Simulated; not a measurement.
Al$_{3}$GaN$_{4}$: how the energy converges with the cutoff

Al$_{3}$GaN$_{4}$, P1, a = 4.414 Å, b = 4.365 Å, c = 4.369 Å, α, β, γ = 90.8°, 89.8°, 90.5°. The program: PBE, PAW, cutoff varied, Γ-centred 6×6×6 mesh on 8 atoms, Gaussian smearing 0.02 eV; no spin polarisation. Single points at one geometry with displaced atoms, the cutoff alone changed; ΔE is the energy at zero smearing over the run at 600 eV. The runs up to 350 eV lie under the cutoff recommended for these PAW datasets.

```
cutoff (eV)  ΔE (meV/atom)
        200        2884.51
        250         703.31
        300              ?
        350          34.89
        420           2.79
```

Q: Assume ΔE falls exponentially with the cutoff, fit y = ln ΔE against x, the cutoff in eV, to the other rows, and predict the missing value.

A: y = 7.967, 6.556, 3.552, 1.026. Means x = 305.0, y = 4.7752; Σ(Δx)² = 29300, ΣΔxΔy = -919.3; the slope is their ratio. y = 14.34 − 0.03137 x, a factor of ten per 73 eV. At 300 eV this gives ΔE = 138.24 meV/atom. The run gave 155.35, a ratio of 0.89. Between neighbouring rows the decay runs from a factor of ten per 64 eV to one per 82 eV, so one exponential is only a rough guide.

Cost: 6 runs of about 3.5 core-minutes in all, on Intel Xeon Processor @ 2.50GHz (Skylake/Cascade Lake) (shared hosts).